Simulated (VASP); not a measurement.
# Al2O3 (R3m) in VASP: reference runs, part 2 of 2

VASP 6.6.1. Earlier steps stand in the parts before.

### Step 3. Single point, PBE (atoms moved at random, drawn with an rms of 0.05 Å)

The input, INCAR:

```
PREC     = Accurate       # precision mode
ENCUT    = 520            # plane-wave cutoff, eV
EDIFF    = 1E-7           # SCF threshold, eV
ISMEAR   = -1             # smearing method
SIGMA    = 0.05           # smearing width, eV
LREAL    = F              # projectors in reciprocal space
LASPH    = T              # aspherical terms in the spheres
NELM     = 100            # most SCF steps
ALGO     = Normal         # electronic algorithm
ISIF     = 2              # what is computed and relaxed
LWAVE    = F              # write WAVECAR
LCHARG   = F              # write CHGCAR
GGA      = PE             # functional
NBANDS   = 20             # bands
```

The input, KPOINTS:

```
regular mesh
0
Gamma
  10 10 10
```

The input, POSCAR:

```
Al2O3
1.0
    1.5008432480      0.8665122532      5.7667137800
   -1.5008432480      0.8665122532      5.7667137800
    0.0000000000     -1.7330245065      5.7667137800
Al O
2 3
Direct
    0.3099700000      0.2992630000      0.3050000000
    0.8128420000      0.7946490000      0.8141980000
    0.1867180000      0.1954700000      0.1919340000
    0.4246110000      0.4154350000      0.4180510000
    0.9697940000      0.9608310000      0.9872860000
```

Potentials or basis: VASP PAW PBE potentials, release 64 (Al, O).

The run is started by

```console
$ cat potpaw_PBE.64/Al/POTCAR potpaw_PBE.64/O/POTCAR > POTCAR
$ mpirun -np 1 vasp_std > vasp.out
```

OUTCAR:

```text
PREC = Accurate
   ENCUT = 520
   EDIFF = 1E-7
   ISMEAR = -1
   LREAL = F
   LASPH = T
   NELM = 100
   ISIF = 2
   GGA = PE

 ion  position               nearest neighbor table
   1  0.310  0.299  0.305-   5 1.71   5 1.72   5 1.77   3 1.96   4 1.98   2 3.32   2 3.33   2 3.34

   2  0.813  0.795  0.814-   3 1.90   4 1.95   3 1.96   3 1.97   4 1.97   4 1.99   1 3.32   1 3.33
                             1 3.34
   3  0.187  0.195  0.192-   2 1.90   2 1.96   1 1.96   2 1.97
   4  0.425  0.415  0.418-   2 1.95   2 1.97   1 1.98   2 1.99
   5  0.970  0.961  0.987-   1 1.71   1 1.72   1 1.77

  LATTYP: Found a trigonal (rhomboedric) cell.
 ALAT       =     6.0214916558
 COS(alpha) =     0.8757511181

  Lattice vectors:

 A1 = (   1.5008432480,   0.8665122532,   5.7667137800)
 A2 = (  -1.5008432480,   0.8665122532,   5.7667137800)
 A3 = (   0.0000000000,  -1.7330245065,   5.7667137800)

Analysis of symmetry for initial positions (statically):
=====================================================================
 Subroutine PRICEL returns:
 Original cell was already a primitive cell.

 Routine SETGRP: Setting up the symmetry group for a
 trigonal (rhombohedral) supercell.

 Subroutine GETGRP returns: Found  1 space group operations
 (whereof  1 operations were pure point group operations)
 out of a pool of 12 trial point group operations.

The static configuration has the point symmetry C_1 .

Analysis of symmetry for dynamics (positions and initial velocities):
=====================================================================
 Subroutine PRICEL returns:
 Original cell was already a primitive cell.

 Routine SETGRP: Setting up the symmetry group for a
 trigonal (rhombohedral) supercell.

 Subroutine GETGRP returns: Found  1 space group operations
 (whereof  1 operations were pure point group operations)
 out of a pool of 12 trial point group operations.

The dynamic configuration has the point symmetry C_1 .

 Subroutine INISYM returns: Found  1 space group operations
 (whereof  1 operations are pure point group operations),
 and found     1 'primitive' translations

----------------------------------------------------------------------------------------

                                     Primitive cell

  volume of cell :      44.9976

  direct lattice vectors                    reciprocal lattice vectors
     1.500843248  0.866512253  5.766713780     0.333146050  0.192341962  0.057802996
    -1.500843248  0.866512253  5.766713780    -0.333146050  0.192341962  0.057802996
     0.000000000 -1.733024507  5.766713780     0.000000000 -0.384683923  0.057802996

  length of vectors
     6.021491656  6.021491656  6.021491656     0.389002452  0.389002452  0.389002452

  position of ions in fractional coordinates (direct lattice)
     0.309970000  0.299263000  0.305000000
     0.812842000  0.794649000  0.814198000
     0.186718000  0.195470000  0.191934000
     0.424611000  0.415435000  0.418051000
     0.969794000  0.960831000  0.987286000

  ion indices of the primitive-cell ions
   primitive index   ion index
                 1           1
                 2           2
                 3           3
                 4           4
[... 26 lines left out ...]
 Found    504 irreducible k-points:

 Following reciprocal coordinates:
            Coordinates               Weight
  0.000000  0.000000  0.000000      1.000000
  0.100000  0.000000  0.000000      2.000000
  0.000000  0.100000  0.000000      2.000000
  0.000000  0.000000  0.100000      2.000000
  0.200000  0.000000  0.000000      2.000000
  0.000000  0.200000  0.000000      2.000000
[... 16 lines left out ...]
 -0.100000 -0.200000 -0.000000      2.000000
  0.100000 -0.000000  0.200000      2.000000
 [... further k-points ...]
   k-points           NKPTS =    504   k-points in BZ     NKDIM =    504   number of bands    NBANDS=     20
   number of dos      NEDOS =    301   number of ions     NIONS =      5
   total plane-waves  NPLWV = 110592
   dimension x,y,z NGX =    48 NGY =   48 NGZ =   48
   dimension x,y,z NGXF=    96 NGYF=   96 NGZF=   96
   ions per type =               2   3
   NGX,Y,Z   is equivalent  to a cutoff of  13.25, 13.25, 13.25 a.u.
   NGXF,Y,Z  is equivalent  to a cutoff of  26.50, 26.50, 26.50 a.u.
 SYSTEM =  unknown system
   PREC   = accura    normal or accurate (medium, high low for compatibility)
   ISTART =      0    job   : 0-new  1-cont  2-samecut
   ICHARG =      2    charge: 1-file 2-atom 10-const
   ISPIN  =      1    spin polarized calculation?
   LNONCOLLINEAR =      F non collinear calculations
   LSORBIT =      F    spin-orbit coupling
   LASPH  =      T    aspherical Exc in radial PAW
   ENCUT  =  520.0 eV  38.22 Ry    6.18 a.u.  11.20 11.20 11.20*2*pi/ulx,y,z
   NELM   =    100;   NELMIN=  2; NELMDL= -5     # of ELM steps
   EDIFF  = 0.1E-06   stopping-criterion for ELM
   LREAL  =      F    real-space projection
   EDIFFG = 0.1E-05   stopping-criterion for IOM
   NSW    =      0    number of steps for IOM
   IBRION =     -1    ionic relax: 0-MD 1-quasi-New 2-CG
   NFREE  =      0    steps in history (QN), initial steepest desc. (CG)
   ISIF   =      2    stress and relaxation
   ISYM   =      2    0-nonsym 1-usesym 2-fastsym
   POTIM  = 0.5000    time-step for ionic-motion
   TEBEG  =    0.0;   TEEND  =   0.0 temperature during run
   PSTRESS=    0.0 pullay stress
   NELECT =      24.0000    total number of electrons
   NUPDOWN=      -1.0000    fix difference up-down
   EMIN   =  10.00;   EMAX   =-10.00  energy-range for DOS
   EFERMI =   0.00;   METHOD = LEGACY
   ISMEAR =    -1;   SIGMA  =   0.05  broadening in eV -4-tet -1-fermi 0-gaus
   EFERMI_NEDOS =   21; number of points for ismear=-14 and -15
   IALGO  =     38    algorithm
   IMIX   =      4    mixing-type and parameters
     AMIX     =   0.40;   BMIX     =  1.00
     AMIX_MAG =   1.60;   BMIX_MAG =  1.00
  volume/ion in A,a.u.               =       9.00        60.73
  Fermi-wavevector in a.u.,A,eV,Ry     =   1.327645  2.508886 23.982196  1.762642
  Thomas-Fermi vector in A             =   2.456942
   LORBIT       =      0    0 simple, 1 ext, 2 COOP (PROOUT), +10 PAW based schemes
   GGA     = PE    functional components
   LHFCALC =     F    Hartree Fock is set to
   AEXX    =    0.0000 exact exchange contribution
   IVDW    =     0    specifies the selected vdW correction
   LEPSILON=     F    determine dielectric tensor
   LRPA    =     F    only Hartree local field effects (RPA)
 non-spin polarized calculation
  energy-cutoff  :      520.00
  volume of cell :       45.00
 maximum number of plane-waves:      1236
 NGX is ok and might be reduce to    48
   NGX = 23   NGY = 23   NGZ = 23

 number of electron      24.0000000 magnetization

 Free energy of the ion-electron system (eV)
  ---------------------------------------------------
  ext. energy  EPLUGINS =         0.00000000
  ---------------------------------------------------
  free energy    TOTEN  =       -36.83999141 eV

  energy without entropy =      -36.83999141  energy(sigma->0) =      -36.83999141

 E-fermi :   7.2815     XC(G=0): -11.3485

 val. band max:        6.3706917495   @ k =   0.0000   0.0000   0.0000
 cond. band min:      10.6065469462   @ k =   0.0000   0.0000   0.0000
 fundamental gap:      4.2358551967
 Fermi energy:         7.2814579795

 k-point     1 :       0.0000    0.0000    0.0000
  band No.  band energies     occupation
      1     -13.5950      2.00000
      2     -11.8851      2.00000
      3     -10.4256      2.00000
      4       1.4339      2.00000
      5       1.8357      2.00000
      6       2.2211      2.00000
[... 541 lines left out ...]
     19      19.9553      0.00000
     20      21.0396      0.00000

 [... further k-points ...]

------------------------ aborting loop because EDIFF is reached ----------------------------------------

  FORCE on cell =-STRESS in cart. coord.  units (eV):
  Direction    XX          YY          ZZ          XY          YZ          ZX
  --------------------------------------------------------------------------------------
  -------------------------------------------------------------------------------------
  Total        3.7441101      1.7222238      1.7957858     -0.0034558      0.0315921      0.1395256
  in kB      133.3120783     61.3211750     63.9404124     -0.1230453      1.1248636      4.9679214
  external PRESSURE =      86.1912219 kB  Pullay stress =       0.0000000 kB

 VOLUME and BASIS-vectors are now :
 -----------------------------------------------------------------------------
  energy-cutoff  :      520.00
  volume of cell :       45.00
      direct lattice vectors                 reciprocal lattice vectors
     1.500843248  0.866512253  5.766713780     0.333146050  0.192341962  0.057802996
    -1.500843248  0.866512253  5.766713780    -0.333146050  0.192341962  0.057802996
     0.000000000 -1.733024507  5.766713780     0.000000000 -0.384683923  0.057802996

 POSITION                                       TOTAL-FORCE (eV/Angst)
 -----------------------------------------------------------------------------------
      0.01607     -0.00066      5.27212        -0.118821     -0.905211      0.451881
      0.02730     -0.01811     13.96519        -0.268937      0.189669     -0.641351
     -0.01314     -0.00146      3.31080         0.358713     -0.135826      1.207125
      0.01377      0.00342      7.25509        -0.009855     -0.180968     -0.729299
      0.01345     -0.03808     16.82676         0.038901      1.032337     -0.288356
 -----------------------------------------------------------------------------------
    total drift:                                0.000075      0.000055     -0.000026

  FREE ENERGIE OF THE ION-ELECTRON SYSTEM (eV)
  ---------------------------------------------------
  free  energy   TOTEN  =       -36.8399914145 eV

  energy  without entropy=      -36.8399914144  energy(sigma->0) =      -36.83999141
```

It took 29 min on 1 thread of Intel Xeon Platinum 8175M at 2.50GHz (Skylake/Cascade Lake), shared host; peak memory 0.57 GiB.

Results:

```
Free energy            : -36.8400 eV
Pressure               : 8.6 GPa
Largest force          : 1.267 eV/Å
Band gap on the k mesh : 4.24 eV, direct
```

Forces on the atoms (eV/Å):
```
Al  -0.119 -0.905  0.452
Al  -0.269  0.190 -0.641
O    0.359 -0.136  1.207
O   -0.010 -0.181 -0.729
O    0.039  1.032 -0.288
```

Stress tensor (GPa, compression positive):
```
13.33 -0.01  0.50
-0.01  6.13  0.11
 0.50  0.11  6.39
```

Levels at points of the mesh, in eV from the valence-band top:
```
           k point  band 10  band 11  band 12  band 13  band 14  band 15
(0.00, 0.00, 0.00)    -0.97    -0.89     0.00     4.24     7.64     7.93
(0.50, 0.00, 0.00)    -2.30    -1.11    -0.88     6.71     8.23     9.55
(0.00, 0.50, 0.00)    -2.27    -1.07    -0.92     6.68     8.31     9.57
(0.00, 0.00, 0.50)    -2.34    -1.07    -0.84     6.88     8.31     9.55
(0.50, 0.50, 0.00)    -2.13    -1.30    -1.26     6.77     8.19     9.27
(0.50, 0.00, 0.50)    -2.22    -1.33    -1.23     6.59     8.19     9.26
(0.00, 0.50, 0.50)    -2.18    -1.33    -1.20     6.60     8.18     9.21
(0.50, 0.50, 0.50)    -1.86    -1.01    -0.94     5.66     6.50     7.71
```

A k mesh can miss the band edges.
